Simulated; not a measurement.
Crystal: TaS2.

```xyz
6
Lattice="3.3385 0.0000 0.0000 -1.6693 2.8912 0.0000 0.0000 0.0000 12.5511" Properties=species:S:1:pos:R:3 pbc="T T T"
Ta    0.0000    0.0000    9.4133
Ta    0.0000    0.0000    3.1378
S     0.0000    1.9275    4.6874
S     1.6693    0.9637   10.9630
S     1.6693    0.9637    7.8637
S     0.0000    1.9275    1.5881
```

The cell is a database's computed one.

| Item | Value |
| --- | --- |
| Program | unnamed code |
| Task | relaxation of cell and atoms |
| Functional | revPBE |
| Potentials or basis | built-in PAW |
| Cutoff | 420 eV (not typed: the program's choice for these potentials) |
| k mesh | 9 × 9 × 3 |
| Occupations | fermi-dirac, width 0.05 eV |
| Spin | no spin polarisation |

At the start: volume 20.19 Å³/atom.

Q: How do energy, volume and symmetry change on relaxing?

A: It ends after 15 steps and the volume is 26.98 Å³/atom (+33.6 %); space group P6_3/mmc (No. 194, to 0.05 Å).

Step by step:
```
step  energy change (eV)  largest force (eV/Å)  volume (Å³)
   1              0.0000                0.2614       121.15
   2             -0.0815                0.0024       130.40
   3             -0.1202                0.2048       133.75
   4             -0.1479                0.0391       140.16
   5             -0.1528                0.1386       144.99
   6             -0.1552                0.0230       147.18
   7             -0.1553                0.0008       146.76
   8             -0.1723                0.0017       146.76
   9             -0.1778                0.0374       151.53
  10             -0.1800                0.0633       156.99
  11             -0.1806                0.0092       159.19
  12             -0.1803                0.0119       161.46
  13             -0.1802                0.0020       162.05
  14             -0.1802                0.0048       161.91
  15             -0.1846                0.0052       161.91
```

Final structure:
```
CELL_PARAMETERS angstrom
3.36094 0.00000 0.00000
-1.68047 2.91066 0.00000
0.00000 0.00000 16.55083
ATOMIC_POSITIONS crystal
Ta 0.00000 0.00000 0.75000
Ta 0.00000 0.00000 0.25000
S 0.33333 0.66667 0.34454
S 0.66667 0.33333 0.84454
S 0.66667 0.33333 0.65546
S 0.33333 0.66667 0.15546
```

Caveat: the volume moved by over 15 %; the plane-wave basis is chosen anew once the cell has moved, so the energies of steps on either side of that aren't comparable; this functional lacks dispersion, which binds the layers, so the pressure and a relaxed spacing across them are unreliable, and here the layers came unbound; the PAW data sets come from PBE, with cores solved anew for the run's functional, which leaves a small shift of forces and pressure.

Timing: the revPBE cell relaxation behind this (6 atoms in its input) took 70 s of wall time on 2 threads of Intel Xeon at 2.5 GHz (Skylake/Cascade Lake), with a peak memory of 0.5 GiB. The command was `dft run input.yaml --threads 2 --pin off --max-ram 5632MiB --backend cpu --events-out ev --progress --plain --runs-dir out`. The host was shared, and the program was a development build.
